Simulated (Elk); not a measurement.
## Bands of Rb

```
CELL_PARAMETERS angstrom
5.08821 0.00000 0.00000
-2.54410 4.40652 0.00000
0.00000 0.00000 8.44206
ATOMIC_POSITIONS crystal
Rb 0.33333 0.66667 0.25000
Rb 0.66667 0.33333 0.75000
```

Atoms are numbered in the order listed.

The cell is the one relaxed in the Materials Project (mp-975129), not relaxed further here; entries there can be hypothetical.

Theory: Elk 11.2.3 with local patches, DFT, PBE, all-electron APW+lo, Dirac cores, scalar-relativistic bands.

Settings: a Γ-centred 7×7×4 k mesh, Fermi–Dirac smearing of 0.0816 eV, R·Kmax = 8 on the mean sphere radius, lmax = 10, no spin polarisation; local orbitals for empty d or f shells were added to the species files; no run of a second program bears this one out, and levels, gaps and moments can depend on Elk's basis and start.

Points in fractions of the reciprocal vectors of this cell: Γ (0, 0, 0), M (0.5, 0, 0), K (0.333, 0.333, 0), A (0, 0, 0.5), L (0.5, 0, 0.5), H (0.333, 0.333, 0.5). The path runs Γ–M–K–Γ–A–L–H–A–L. Energies are in eV from the Fermi level; (×n) counts levels within 4 meV of each other, which need not be degenerate by symmetry.

(1) Metal or insulator at this level of theory?

(2) Tabulate bands 5 to 12, counted from the lowest band of the run, along the path.

Results:

(1) No gap opens: metallic or semimetallic.

(2) 
```csv
k (1/Å),point,band 5,band 6,band 7,band 8,band 9,band 10,band 11,band 12
0.00,Γ,-12.98,-12.97,-12.97,-12.97,-1.92,0.10,0.59,3.44
0.10,,-12.98,-12.97,-12.97,-12.97,-1.88,0.14,0.61,3.20
0.19,,-12.98,-12.98,-12.97,-12.97,-1.75,0.28,0.65,2.82
0.29,,-12.99,-12.99,-12.97,-12.97,-1.54,0.50,0.73,2.38
0.38,,-13.00,-12.99,-12.98,-12.97,-1.26,0.79,0.84,1.91
0.48,,-13.02,-12.99,-12.98,-12.98,-0.91,0.98,1.11,1.42
0.57,,-13.02,-13.00,-12.98,-12.98,-0.51,0.93,1.14,1.39
0.67,,-13.01,-13.00,-12.99,-12.98,-0.08,0.46,1.28,1.54
0.71,M,-13.01,-13.00,-12.99,-12.98,0.06,0.32,1.30,1.56
0.76,,-13.01,-13.00,-12.99,-12.98,0.07,0.33,1.31,1.56
0.85,,-13.01,-13.00,-12.99,-12.99,0.14,0.37,1.35,1.54
0.94,,-13.01,-13.01,-12.99,-12.99,0.29,0.47,1.44,1.44
1.03,,-13.02,-13.00,-13.00,-12.99,0.50,0.60,1.17,1.55
1.12,K,-13.02,-13.01,-13.00,-13.00,0.75,0.75,0.77,1.62
1.22,,-13.01,-13.00,-13.00,-12.99,0.29,0.96,1.02,1.52
1.31,,-13.01,-13.01,-13.00,-12.99,-0.16,1.19,1.27,1.32
1.40,,-13.02,-13.00,-12.99,-12.98,-0.59,1.12,1.31,1.46
1.49,,-13.02,-12.99,-12.98,-12.98,-0.98,0.95,1.06,1.77
1.58,,-13.01,-12.99,-12.98,-12.97,-1.30,0.75,0.82,2.12
1.67,,-12.99,-12.98,-12.97,-12.97,-1.57,0.48,0.72,2.49
1.76,,-12.98,-12.98,-12.97,-12.97,-1.76,0.27,0.65,2.87
1.86,,-12.98,-12.97,-12.97,-12.97,-1.88,0.14,0.61,3.21
1.95,Γ,-12.98,-12.97,-12.97,-12.97,-1.92,0.10,0.59,3.44
2.03,,-12.98,-12.97,-12.97,-12.97,-1.89,-0.13,0.83,3.36
2.11,,-12.98,-12.98,-12.97,-12.97,-1.79,-0.49,1.22,3.13
2.20,,-12.98,-12.98,-12.97,-12.97,-1.63,-0.83,1.63,2.81
2.28,,-12.97,-12.97,-12.97,-12.97,-1.42,-1.15,2.03,2.43
2.32,A,-12.97,-12.97,-12.97,-12.97,-1.29,-1.29,2.23,2.23
2.37,,-12.97,-12.97,-12.97,-12.97,-1.28,-1.28,2.24,2.24
2.46,,-12.98,-12.98,-12.98,-12.98,-1.20,-1.20,2.25,2.25
2.56,,-12.98,-12.98,-12.98,-12.98,-1.04,-1.04,2.27,2.27
2.65,,-12.99,-12.99,-12.98,-12.98,-0.81,-0.81,2.20,2.20
2.75,,-12.99,-12.99,-12.98,-12.98,-0.52,-0.52,1.91,1.91
2.84,,-12.99,-12.99,-12.99,-12.99,-0.18,-0.18,1.53,1.53
2.94,,-12.99,-12.99,-12.99,-12.99,0.18,0.18,1.14,1.14
3.03,L,-12.99,-12.99,-12.99,-12.99,0.42,0.42,0.89,0.89
3.12,,-12.99,-12.99,-12.99,-12.99,0.46,0.46,0.90,0.90
3.22,,-13.00,-13.00,-12.99,-12.99,0.58,0.58,0.94,0.94
3.31,,-13.01,-13.01,-12.98,-12.98,0.77,0.77,1.02,1.02
3.40,,-13.02,-13.02,-12.98,-12.98,1.00,1.00,1.14,1.14
3.44,H,-13.02,-13.02,-12.98,-12.98,1.07,1.07,1.23,1.23
3.49,,-13.02,-13.02,-12.98,-12.98,0.95,0.95,1.24,1.24
3.58,,-13.01,-13.01,-12.98,-12.98,0.53,0.53,1.40,1.40
3.67,,-13.00,-13.00,-12.99,-12.99,0.13,0.13,1.61,1.61
3.76,,-13.00,-13.00,-12.99,-12.99,-0.24,-0.24,1.84,1.84
3.86,,-12.99,-12.99,-12.98,-12.98,-0.57,-0.57,2.09,2.09
3.95,,-12.99,-12.99,-12.98,-12.98,-0.84,-0.84,2.25,2.25
4.04,,-12.98,-12.98,-12.98,-12.98,-1.05,-1.05,2.28,2.28
4.13,,-12.98,-12.98,-12.98,-12.98,-1.20,-1.20,2.25,2.25
4.22,,-12.97,-12.97,-12.97,-12.97,-1.28,-1.28,2.24,2.24
4.27,A,-12.97,-12.97,-12.97,-12.97,-1.29,-1.29,2.23,2.23
```

Run time: the Elk run behind this (2 atoms in its input) needed 7.9 min of wall time on one thread of Arm Neoverse V1. Launch command: `OMP_NUM_THREADS=1 elk`. The host was shared, so the time is rough.
